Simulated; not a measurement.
## BaAlSiH: distorted cells

Computed with an electronic-structure code, DFT PBE, scalar-relativistic, plane waves, PAW.

Settings: cutoff 420 eV, Γ-centred mesh 9×9×8 on the computed 4-atom cell, Gaussian smearing of 0.05 eV; no spin polarisation.

Reference cell:

```xyz
4
Lattice="4.3342 0.0000 0.0000 -2.1671 3.7536 0.0000 0.0000 0.0000 5.2626" Properties=species:S:1:pos:R:3 pbc="T T T"
Ba    0.0000    0.0000    0.0023
Al    2.1671    1.2512    2.4484
Si    0.0000    2.5024    2.8539
H     2.1671    1.2512    0.7100
```

Each variant moves atoms of this cell by the vectors given, if any (Å), and then applies a symmetric strain (tensor components, Cartesian axes). The reference cell isn't relaxed at this level. Energies are per atom at zero smearing, counted from the lowest variant. Pressure is positive in compression.

1. strain (xx yy zz yz xz xy, %) -4.23 -4.23 -2.73 0.00 0.00 0.00; moves: Ba1 (0.000, 0.000, 0.073); Al2 (0.000, 0.000, -0.093); Si3 (0.000, 0.000, -0.002); H4 (0.000, 0.000, 0.021)
2. strain (xx yy zz yz xz xy, %) 6.95 6.95 0.95 0.00 0.00 0.00; moves: Ba1 (0.000, 0.000, -0.063); Al2 (0.000, 0.000, 0.044); Si3 (0.000, 0.000, 0.214); H4 (0.000, 0.000, -0.195)
3. strain (xx yy zz yz xz xy, %) -4.08 -3.33 -0.50 4.00 0.00 0.00; moves: Ba1 (0.000, -0.164, -0.073); Al2 (0.000, -0.037, -0.011); Si3 (0.000, -0.027, 0.038); H4 (0.000, 0.228, 0.047)
4. strain (xx yy zz yz xz xy, %) -5.12 -0.95 -5.07 -3.46 -6.00 -3.61; moves: Ba1 (-0.051, -0.030, -0.100); Al2 (-0.035, -0.020, 0.064); Si3 (-0.028, -0.016, 0.178); H4 (0.114, 0.066, -0.143)

```csv
result,ΔE (meV/atom),P (GPa),largest force (eV/Å),gap on mesh (eV)
A,187.9,9.27,1.61,0
B,0.0,8.22,1.63,0.91
C,60.0,-6.37,0.83,0.37
D,43.9,6.87,1.65,0.42
```

Question: Which variant gave which result?

Answer: A is 4, B is 1, C is 2, D is 3. The pressure falls as the cell grows: from the smallest volume to the largest the variants are 4, 1, 3, 2.

Spin-orbit coupling is left out, which matters for the bands of heavy elements. An odd mesh misses points on the zone edge, so a gap read on it can be too wide.

Cost: 4 timed runs behind this (PBE single point; inputs of 4 atoms) took 8.4 to 38 s of wall time each, on one thread (processor not recorded). Launch command: `dft run input.yaml --threads 1 --pin off --max-ram 1331MiB --backend cpu --events-out ev --progress --plain --runs-dir out`. The program was a development build.
